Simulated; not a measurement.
TiRh: strain energy, fitted

TiRh, P4/mmm, a = 2.949 Å, c = 3.384 Å. The structure is a COD entry; whether it is the stable form wasn't checked. The program: r2SCAN, PAW, 500 eV, Γ-centred 18×18×16 mesh on 2 atoms, Gaussian smearing 0.10 eV; no spin polarisation. Series: biaxial strain in the a-b plane, c and atoms relaxed; x is the strain in per cent. y is the free energy over the unstrained cell, V0 = 14.715 Å³/atom.

| x (%) | y (meV/atom) |
| --- | --- |
| -3.0 | 21.31 |
| -2.0 | ? |
| -1.0 | 1.60 |
| 0.0 | 0.00 |
| 1.0 | 2.59 |
| 2.0 | 7.74 |
| 3.0 | 13.71 |

Fit y = c2 x² + c3 x³ to the other rows, turn c2 into a modulus, and predict the missing energy.

Least squares on the rows shown. y = 1.9702 x² − 0.13474 x³. In eV per unit strain² c2 is 19.70; M is the biaxial modulus (E = M V0 ε²): 19.70 × 160.2 / (14.715) = 214 GPa. With a term in x⁴ added, the coefficient of x² becomes 2.350, 19 % more, which shows how far this figure hangs on the form. At x = -2.0 the fit asked for gives 8.96 meV/atom. The run gave 8.63 meV/atom, so the fit is 0.33 meV/atom too high, within the rms miss on the fitted rows (0.61 meV/atom).

Wall times with 2 atoms in the input, where recorded: r2SCAN single point, 33 s; r2SCAN cell relaxation (6 runs), 2.1 to 3.3 min each. They ran on one thread of Arm Neoverse V2. The times give a sense of scale, and aren't a controlled comparison. The hosts were shared, so the times are rough. The program was a development build.
